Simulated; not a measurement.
What DFT gives for ZrCo$_{3}$B$_{2}$

```yaml
crystal:
  lattice:
    - [2.44373, 4.23266, 0.00000]
    - [-2.44373, 4.23266, 0.00000]
    - [0.00000, 0.00000, 3.05830]
  atoms:
    - { symbol: Zr, position: [0.00000, 0.00000, 0.00000] }
    - { symbol: Co, position: [0.50000, 0.50000, 0.50000] }
    - { symbol: Co, position: [0.50000, 0.00000, 0.50000] }
    - { symbol: Co, position: [0.00000, 0.50000, 0.50000] }
    - { symbol: B, position: [0.33330, 0.33340, 0.00000] }
    - { symbol: B, position: [0.66660, 0.66670, 0.00000] }
```

Method: PBE, no spin polarisation; PAW, plane waves to 420 eV, 8×8×11 Γ-centred mesh, fermi-dirac occupations (width 0.1 eV), atoms fixed.

Q: Is it stable against the elements?

A: -0.57 eV an atom against the elements' usual phases (free molecules for gases, crystals otherwise, with no correction for O₂ or N₂), so it is bound against them; other compounds may still compete. Relaxing would lower it.

Q: Describe some of the short contacts.

A: Co–B at 2.08 Å: least valence density 0.55 e/Å³ and ELF 0.48 there. Co–Co at 2.44 Å: least valence density 0.39 e/Å³ and ELF 0.30 there. Zr–B at 2.82 Å: least valence density 0.20 e/Å³ and ELF 0.16 there. These are pseudo-fields; inside the PAW spheres they differ from the all-electron ones.

Q: Metal or insulator?

A: It is a metal, with about 3.1 states/eV a cell as the mean within 0.25 eV of the Fermi level, mostly Co d (62 %) and Zr d (21 %).

Q: Is the cell too large or too small?

A: The pressure is -4.4 GPa (compression positive), so with the atoms held at these fractions the cell would first shrink.

Q: How is the charge shared?

A: Bader charges in e: Zr +1.61, Co -0.24, B -0.44. In the mean Zr gives up most and B takes most.

Origin: a database entry at a rescaled volume. Caveats: no spin polarisation, so a magnetic state may lie lower.

The run behind this (6 atoms in its input) needed 62 s of wall time on one thread (processor not recorded). The program was a development build.
